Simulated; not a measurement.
AgPd:

```
Ag Pd
1.0
     1.41194    0.81519    4.63436
    -1.41194    0.81519    4.63436
     0.00000   -1.63037    4.63436
Ag Pd
1 1
Direct
  0.00000 0.00000 0.00000
  0.50000 0.50000 0.50000
```

The cell comes from a database or a generator and needn't be the stable form of this composition.

Base run:

```yaml
Program: an electronic-structure code
Functional: PBE
Potentials_or_basis: all-electron LAPW, scalar-relativistic
Cutoff: 253 eV (chosen from the basis error)
Basis_error_allowed: 0.001 eV/atom
k_mesh: 11 × 11 × 11
Occupations: fermi-dirac, width 0.05 eV
Spin: no spin polarisation
```

Its results: pressure 3.4 GPa.

Problem. The run is repeated on the same cell with these changes: functional from PBE to PBEsol. What comes out?

Solution. Pressure -5.0 GPa.

PBEsol binds more tightly than PBE, so the same cell stands under less pressure.

Time and hardware: of two timed runs behind this (inputs of 2 atoms), the shorter took 67 s of wall time and the longer 73 s, on one thread of Intel Xeon at 2.7 GHz. The hosts were shared, and the program was a development build.
